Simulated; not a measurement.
**CdO under changes of volume**

One of the cells (16.468 Å³/atom); the others are scaled copies at fixed shape and fractional positions:

```
CELL_PARAMETERS angstrom
3.64389 0.00000 0.00000
-1.82195 3.15571 0.00000
0.00000 0.00000 5.72849
ATOMIC_POSITIONS crystal
Cd 0.33333 0.66667 0.99866
Cd 0.66667 0.33333 0.49866
O 0.33333 0.66667 0.38624
O 0.66667 0.33333 0.88624
```

Measurements of this composition are mostly on another form, of space group No. 225.

| Quantity | Value |
| --- | --- |
| Program | unnamed code |
| Functional | PBE |
| Potentials or basis | built-in PAW |
| Cutoff | 420 eV (not typed: the program's choice for these potentials) |
| k mesh | 8 × 8 × 5 |
| Occupations | fermi-dirac, width 0.05 eV |
| Spin | no spin polarisation |

| volume (Å³/atom) | energy over the lowest point (meV/atom) | pressure (GPa) | largest force (eV/Å) |
| --- | --- | --- | --- |
| 15.480 | ? | ? | ? |
| 15.809 | 22.76 | 7.2 | 0.024 |
| 16.139 | 10.53 | 4.7 | 0.015 |
| 16.468 | 3.10 | 2.5 | 0.007 |
| 16.797 | 0.00 | 0.6 | 0.001 |
| 17.127 | 0.70 | -1.2 | 0.008 |
| 17.456 | 4.85 | -2.8 | 0.015 |

**Question.** What does the run at 15.480 Å³/atom give?

**Answer.** Energy over the lowest point 40.32 meV/atom; pressure 10.0 GPa; largest force 0.034 eV/Å.

Worked out: A Birch-Murnaghan fit of order 3 (a polynomial in V^(-2/3)) to the other rows has its minimum at 16.90 Å³/atom with B0 = V·E''(V) = 93 GPa and B' = 4.7 at fixed shape and positions, which overstates the stiffness. It gives 40.33 meV/atom at 15.480 Å³/atom, against the run's 40.32, and -dE/dV = 10.0 GPa, against 10.0.

Energies are extrapolated to zero smearing.

Cost: 7 timed runs behind this (PBE single point; inputs of 4 atoms) took 3.1 to 5 s of wall time each (median 3.8 s), on one thread of Intel Xeon at 2.3 GHz. Launch command: `dft run input.yaml --threads 1 --pin off --max-ram 3584MiB --backend cpu --events-out ev --progress --plain --runs-dir out`. The hosts were shared with other jobs. The program was a development build.
